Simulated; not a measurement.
MgBr2 (3R-MoS2 type), relaxed with r2SCAN+rVV10, was run under altered settings. All numbers are computed, without spin polarisation but where a row says otherwise.

```
Mg Br
1.0
     1.86147    1.07472    6.63310
    -1.86147    1.07472    6.63310
     0.00000   -2.14944    6.63310
Mg Br
1 2
Direct
  0.00000 0.00000 0.00000
  0.41688 0.41688 0.41688
  0.24979 0.24979 0.24979
```

The base run's other keys:
```yaml
kpoints:
  mp_grid: { grid: [6, 6, 6] }
hamiltonian:
  xc: pbe
scf:
  occupations: { method: fixed }
  n_extra_bands: 4
```

It takes 6 iterations with 1541 plane waves at 420 eV and 32 k points, and leaves a mean stress of +1.67 GPa. The gap over this mesh is 3.501 eV.

Outcomes, with energy and stress as changes against the base:
```csv
setting,outcome,ΔF (meV/atom),Δ mean stress (GPa),gap on the mesh (eV),iterations
crystal.symmetry.detect: false,converged,0.0,0.00,3.501,6
"kpoints.mp_grid.shift: [0, 0, 0.5]","converged, warned",-0.5,-0.01,3.884,7
basis.ecutwfc: 600,converged,-0.6,0.00,3.501,6
accuracy: high,converged,0.0,0.00,3.501,9
scf.mixing.preconditioner: kerker,converged,0.0,0.00,3.501,7
scf.occupations: fermi_dirac 0.2,converged,0.0,0.00,3.501,7
scf.eigensolver.kind: dense,cut off,–,–,–,2
hamiltonian.dispersion: rvv10,refused,–,–,–,–
scf.occupations: methfessel_paxton 0.05,converged,0.0,0.00,3.501,7
scf.mixing.beta: 0.005,converged,0.0,0.00,3.501,10
hamiltonian.xc: lda,converged,–,-3.35,3.202,6
hamiltonian.xc: r2scan (cutoff then 500 eV),converged,–,-0.98,4.256,7
```
A dash marks a value that wasn't obtained or can't be compared. «Cut off» means the job's short time limit, which needn't be the setting's fault. Stress is positive in compression. Its mean hides that meshes of lower symmetry stress the axes unequally.

- kpoints.mp_grid.shift: [0, 0, 0.5]. The free energy moves by -0.5 meV an atom, the mean stress by -0.01 GPa and the gap on the mesh by +0.383 eV (to 3.884). The mesh breaks the crystal's symmetry, so the stress, and any force that symmetry no longer fixes, lose it too. The gap changes mostly because other points are sampled; a mesh that misses a band edge overestimates it. Warned: symmetry narrowed by mesh.
- scf.eigensolver.kind: dense. The run had no result when its short time limit came, after 2 iterations (the base needs 6). Error: SIGTERM received: cancelled by the caller after 2 completed SCF iterations
- hamiltonian.dispersion: rvv10. The program doesn't start. Error: inconsistent input (hamiltonian.dispersion, hamiltonian.xc): `dispersion: rvv10` has no transferable b for PBE exchange — Sabatini et al. (2013) fitted b=6.3 to rPW86, and the PBE refits of Peng & Perdew (2017) are task-dependent (b=6.6 S22 / b=10.0 layered). Use `xc: {exchange: rpw86, correlation […]
- hamiltonian.xc: lda. The mean stress moves by -3.35 GPa and the gap on the mesh by -0.299 eV (to 3.202). It's another functional on the same cell, so totals aren't comparable.
- hamiltonian.xc: r2scan. The cutoff follows the functional, from 420 to 500 eV. The mean stress moves by -0.98 GPa and the gap on the mesh by +0.755 eV (to 4.256). It's another functional on the same cell, so totals aren't comparable.

Within 1 meV an atom, 0.1 GPa and 0.005 eV of the base stay: crystal.symmetry.detect: false; basis.ecutwfc: 600; accuracy: high; scf.mixing.preconditioner: kerker; scf.occupations: fermi_dirac 0.2; scf.occupations: methfessel_paxton 0.05; scf.mixing.beta: 0.005.

Spin-orbit coupling is left out.

Run times: 12 of the runs behind this (inputs of 3 atoms; 1 unconverged or failed) lasted 2.1 to 60 s of wall time each (median 2.9 s), on 4 threads (processor not recorded). Among them: PBE single point, 3 s. Launch command: `dft run input.yaml --threads 4 --pin off --max-ram 3686MiB --backend cpu --events-out ev --progress --plain --runs-dir out`. The program was a development build.
